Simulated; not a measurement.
Input and command of a calculation (plane waves; scalar-relativistic PAW potentials unless the input names others):

```yaml
crystal:
  lattice:
    - [17.8, 0.0, 0.0]
    - [0.0, 18.1, 0.0]
    - [0.0, 0.0, 3.3546650809]
  atoms:
    - { symbol: li, position: [0.3366809629, 0.339342806, 0.5] }
    - { symbol: Li, position: [0.3723142306, 0.5515040511, 0.5] }
    - { symbol: Li, position: [0.3521494509, 0.7283989273, 0.5] }
    - { symbol: Li, position: [0.5523966387, 0.374498723, 0.5] }
    - { symbol: Li, position: [0.5445749769, 0.5438529277, 0.5] }
    - { symbol: Li, position: [0.554267485, 0.7391537823, 0.5] }
    - { symbol: Li, position: [0.7323386948, 0.3546963739, 0.5] }
    - { symbol: Li, position: [0.7432788738, 0.5534212433, 0.5] }
    - { symbol: Pb, position: [0.2591919446, 0.459776164, 0.0] }
    - { symbol: Pb, position: [0.2560800617, 0.6320017284, 0.0] }
    - { symbol: Pb, position: [0.4591881985, 0.2632018818, 0.0] }
    - { symbol: Pb, position: [0.436081048, 0.4371528777, 0.0] }
    - { symbol: Pb, position: [0.4576452484, 0.6553145975, 0.0] }
    - { symbol: Pb, position: [0.6343057778, 0.2602307122, 0.0] }
    - { symbol: Pb, position: [0.6579567481, 0.4584080971, 0.0] }
    - { symbol: Pb, position: [0.6515496592, 0.6490451065, 0.0] }
basis:
  ecutwfc: 420
kpoints:
  mp_grid: { grid: [1, 1, 15] }
hamiltonian:
  xc: pbesol
scf:
  occupations: { method: gaussian, width: 0.05 }
  max_iter: 100
output:
  forces: true
  eigenvalues: true
  stress: true
```

```bash
dft run input.yaml --threads 4 --pin off --max-ram 9216MiB --backend cpu --events-out ev --progress --plain --runs-dir out
```

Problem. Will this input run?

Solution. The program refuses it, because of an unknown element (crystal.atoms[0].symbol: "Li" → "li"). With the sound run's settings it is accepted.

Abridged log:
```
Error: YAML parse error: error: line 7 column 17: `li` is not an element symbol (H … Og, case-exact)
 --> <input>:7:17
  |
5 |     - [0.0, 0.0, 3.3546650809]
6 |   atoms:
7 |     - { symbol: li, position: [0.3366809629, 0.339342806, 0.5] }
  |                 ^ `li` is not an element symbol (H … Og, case-exact)
8 |     - { symbol: Li, position: [0.3723142306, 0.5515040511, 0.5] }
9 |     - { symbol: Li, position: [0.3521494509, 0.7283989273, 0.5] }
  |
```